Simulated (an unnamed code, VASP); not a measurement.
**Two plane-wave programs on InAs**

```
In As
1.0
     4.31140    0.00000    0.00000
    -2.15570    3.73378    0.00000
     0.00000    0.00000    7.08879
In As
2 2
Direct
  0.33333 0.66667 0.00059
  0.66667 0.33333 0.50059
  0.33333 0.66667 0.37491
  0.66667 0.33333 0.87491
```

Measurements of this composition are mostly on another form, of space group No. 216.

Alike in both runs: task relaxation of cell and atoms; functional RPBE; dispersion D3(BJ); k mesh 7 × 7 × 4; occupations fermi-dirac, width 0.05 eV; no spin polarisation.

|  | VASP | unnamed code |
| --- | --- | --- |
| version | VASP 6.6.1 | unnamed code |
| potentials or method | VASP PAW PBE potentials, release 64 (In_d, As) | unnamed-code PAW |
| plane-wave cutoff (eV) | 600 | 420 |
| valence electrons in the cell | 36 | 56 |

|  | VASP | unnamed code | unnamed code less VASP |
| --- | --- | --- | --- |
| gap on the k mesh at the Fermi level, each at its own relaxed structure (eV) | 0.38 | 0.38 | +0.008 |
| relaxed volume (Å³/atom) | 25.72 | 25.69 | -0.037 |
| relaxed cell length with the largest relative difference (Å) | 6.823 | 6.818 | -0.0056 |
| energy change over the relaxation (meV/atom) | -54 | -56 | -1.7 |

The two sets of potentials don't hold the same shells in valence.

Caveats: spin-orbit coupling is left out, which moves the levels of the heavy elements; the PAW data sets were made with another functional, which shifts forces and pressure a little (VASP); odd divisions of the mesh miss points on the zone boundary, where band edges often lie, so the gap on the mesh can be too wide (unnamed code); the plane-wave basis is chosen anew once the cell has moved, so the energies of steps on either side of that aren't comparable (unnamed code); the PAW data sets come from PBE, with cores solved anew for the run's functional, which leaves a small shift of forces and pressure (unnamed code). Expect the measured gap to be larger: semilocal functionals such as RPBE lack the derivative discontinuity.

Cost of the runs:

|  | VASP | unnamed code |
| --- | --- | --- |
| wall time | not given | 36 s |
| run on | 1 core | 2 threads |
| processor | AMD EPYC 9R45 (Zen 5) | Intel Xeon at 2.5 GHz (Skylake/Cascade Lake) |
| launch command | `mpirun -np 1 vasp_std > vasp.out` | `dft run input.yaml --threads 2 --pin off --max-ram 5632MiB --backend cpu --events-out ev --progress --plain --runs-dir out` |

Each time is that of a single run on a host shared with other jobs, which can slow it. The unnamed code's time covers its whole relaxation, of 5 steps. The unnamed code was a development build.
